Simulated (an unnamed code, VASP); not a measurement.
# One calculation of Sr3SnO, two programs

```
CELL_PARAMETERS angstrom
5.12000 0.00000 0.00000
0.00000 5.12000 0.00000
0.00000 0.00000 5.12000
ATOMIC_POSITIONS crystal
Sn 0.00000 0.00000 0.00000
Sr 0.50000 0.50000 0.00000
Sr 0.50000 0.00000 0.50000
Sr 0.00000 0.50000 0.50000
O 0.50000 0.50000 0.50000
```

Alike in both runs: task relaxation of cell and atoms; functional PBE; k mesh 5 × 5 × 5; occupations fermi-dirac, width 0.05 eV; no spin polarisation.

|  | VASP | unnamed code |
| --- | --- | --- |
| version | VASP 6.6.1 | unnamed code |
| potentials or method | VASP PAW PBE potentials, release 64 (Sn_d, Sr_sv, O) | unnamed-code PAW |
| plane-wave cutoff (eV) | 600 | 420 |
| valence electrons in the cell | 50 | 50 |

|  | VASP | unnamed code | unnamed code less VASP |
| --- | --- | --- | --- |
| relaxed volume (Å³/atom) | 27.78 | 27.68 | -0.102 |
| relaxed cell length with the largest relative difference (Å) | 5.179 | 5.173 | -0.0064 |
| energy change over the relaxation (meV/atom) | -5 | -4 | +1.0 |

Caveats: the plane-wave basis is chosen anew once the cell has moved, so the energies of steps on either side of that aren't comparable (unnamed code). PBE usually gives volumes a little too large and moduli too small. Zero-point motion and thermal expansion aren't in these numbers.

Cost of the runs:

|  | VASP | unnamed code |
| --- | --- | --- |
| wall time | not given | 11 s |
| run on | 1 core | 2 threads |
| processor | Intel Xeon Platinum 8259CL (Skylake/Cascade Lake) | Intel Xeon at 2.5 GHz (Skylake/Cascade Lake) |
| launch command | `mpirun -np 1 vasp_std > vasp.out` | `dft run input.yaml --threads 2 --pin off --max-ram 5632MiB --backend cpu --events-out ev --progress --plain --runs-dir out` |

Each time is that of a single run on a shared host, so it is rough. The unnamed code's time covers its whole relaxation, of 4 steps. The unnamed code was a development build. These times show the scale of the cost.
